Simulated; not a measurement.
# AlAs with Fe replacing Al, one structure, two calculations

Cell: a supercell of AlAs (zinc blende type, F-43m) built from a COD entry, with the ions relaxed around the defect (PBE).

Space group F-43m (No. 216); a = 16.9824 Å.

```
site  Wyckoff  site symmetry       x       y       z
  Fe       4a           -43m  0.0000  0.0000  0.0000
 Al2      48h            ..m  0.1656  0.9985  0.1656
 Al5      16e            .3m  0.3330  0.8330  0.1670
 Al9      16e            .3m  0.6665  0.6665  0.3335
Al15      24f           2.mm  0.5000  0.6672  0.5000
As28      16e            .3m  0.0817  0.9183  0.0817
As29      24g           2.mm  0.2500  0.9171  0.2500
As33      48h            ..m  0.5834  0.7505  0.4166
As41      16e            .3m  0.4166  0.5834  0.4166
As54       4c           -43m  0.7500  0.2500  0.7500
```

One atom of each set is listed; the run and its k-mesh use a cell of 54 atoms with edges of 12.01, 12.01, 12.01 Å.

First run. Computed with an electronic-structure code: DFT, PBE, plane waves and PAW, scalar-relativistic, collinear spin, 420 eV cutoff, Γ-centred 2×2×2 k-points, Fermi–Dirac smearing 0.01 eV, cell charge -1. Start moments as typed (μB): 4 on each Fe, none on the rest.

```tsv
site	V_zz (10²¹ V/m²)	η	m (μB)
Fe	0.00	–	2.96
Al2	-0.58	0.26	0.01
Al5	0.14	0.00	0.00
Al9	0.091	0.00	0.00
Al15	0.13	0.93	0.00
As28	-6.25	0.00	0.03
As29	0.51	0.69	0.01
As33	0.40	0.87	0.00
As41	-0.018	0.00	0.00
```

Second run. The same atoms and settings, except that the functional is r2SCAN and the cutoff is 500 eV.

(1) Given the first result, estimate the second.

## Answers

(1) 

| site | V_zz | η | change of V_zz | m (μB) |
| --- | --- | --- | --- | --- |
| Fe | 0.00 | – | 0.00 | 3.20 |
| Al2 | -0.60 | 0.25 | -0.02 | 0.01 |
| Al5 | 0.14 | 0.00 | 0.00 | 0.00 |
| Al9 | 0.094 | 0.00 | 0.00 | 0.00 |
| Al15 | 0.13 | 0.93 | 0.00 | 0.00 |
| As28 | -7.05 | 0.00 | -0.80 | 0.02 |
| As29 | 0.57 | 0.87 | +0.06 | 0.01 |
| As33 | 0.42 | 0.81 | +0.02 | 0.00 |
| As41 | -0.025 | 0.00 | -0.01 | 0.00 |

The largest change of V_zz is on As28, from -6.25 to -7.05. In per cent, |V_zz| changes by +13 on As (all sites that start above 2). Where |V_zz| stays above 0.1, η moves most on As29, from 0.69 to 0.87. Other sites without a gradient aren't listed. Isomer shifts (Fe against α-Fe, from the density at the nucleus and a line fitted to measured compounds for each functional; the lines scatter by about 0.1 mm/s, so smaller changes between functionals mean little): Fe 0.34 → 0.35 mm/s.

The defect repeats with the cell of 54 atoms, so it feels its images: sites between two images don't show the values beside a lone defect, and zeros or small values of η there can come from the images' arrangement. The relaxation keeps the site symmetry -43m of the start, so the impurity can't leave its site; a distortion that would localise the partly filled state isn't explored. A uniform background compensates the cell's charge. The defect cell has no gap above 0.1 eV on its mesh, so the values can hang on the smearing and the k-mesh.
For the second run: The program didn't check the stability of this electronic state in full, so a lower one may lie near. With these PAW files V_zz is typically within 2 to 3 % of all-electron values, but misses above 10 % occur on Al.

Of two timed runs behind this (inputs of 54 atoms), the shorter took 4.4 min of wall time and the longer 5.8 min, on 4 threads of Arm Neoverse V1. Launch command: `dft run input.yaml --threads 4 --pin off --max-ram 10240MiB --backend cpu --events-out ev --progress --plain --runs-dir out`. The hosts were shared, so the times are rough. The program was a development build.
